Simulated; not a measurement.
NiPt:

```
Pt Ni
1.0
     2.70994    0.00000    0.00000
     0.00000    2.70994    0.00000
     0.00000    0.00000    3.57832
Pt Ni
1 1
Cartesian
  0.0000 0.0000 0.0000
  1.3550 1.3550 1.7892
```

The cell comes from a database or a generator and needn't be the stable form of this composition.

| Item | Value |
| --- | --- |
| Program | unnamed code |
| Task | relaxation of cell and atoms |
| Functional | PBEsol0 |
| Potentials or basis | built-in PAW |
| Cutoff | 420 eV (not typed: the program's choice for these potentials) |
| k mesh | 5 × 5 × 4 |
| Occupations | fermi-dirac, width 0.05 eV |
| Spin | collinear spin, ferromagnetic start |
| Starting moments | [0.0, 1.0] μB |

At the start: volume 13.14 Å³/atom.

Where does the relaxation end?

It ends after 5 steps and the volume is 13.18 Å³/atom (+0.3 %); space group P4/mmm (No. 123, to 0.05 Å); moment 1.78 μB per cell.

The path:
| step | energy change (eV) | largest force (eV/Å) | volume (Å³) |
| --- | --- | --- | --- |
| 1 | 0.0000 | 0.0000 | 26.28 |
| 2 | -0.0128 | 0.0000 | 26.50 |
| 3 | -0.0136 | 0.0000 | 26.32 |
| 4 | -0.0136 | 0.0000 | 26.36 |
| 5 | -0.0135 | 0.0000 | 26.36 |

Final structure:
```
CELL_PARAMETERS angstrom
2.74526 0.00000 0.00000
0.00000 2.74526 0.00000
0.00000 0.00000 3.49791
ATOMIC_POSITIONS crystal
Pt 0.00000 0.00000 0.00000
Ni 0.50000 0.50000 0.50000
```

Caveat: the k mesh is coarse (spacing up to 0.46 Å⁻¹), so the values aren't converged, least of all with exact exchange; the magnetic or orbital state may not be the lowest; the plane-wave basis is chosen anew once the cell has moved, so the energies of steps on either side of that aren't comparable; the PAW data sets come from PBE, with cores solved anew for the run's functional, which leaves a small shift of forces and pressure.

Run time: the PBEsol0 cell relaxation behind this (2 atoms in its input) took 2.4 min of wall time on one NVIDIA H100 GPU, with 2 threads of AMD EPYC 7R13 (Zen 3). The host was shared, and the program was a development build.
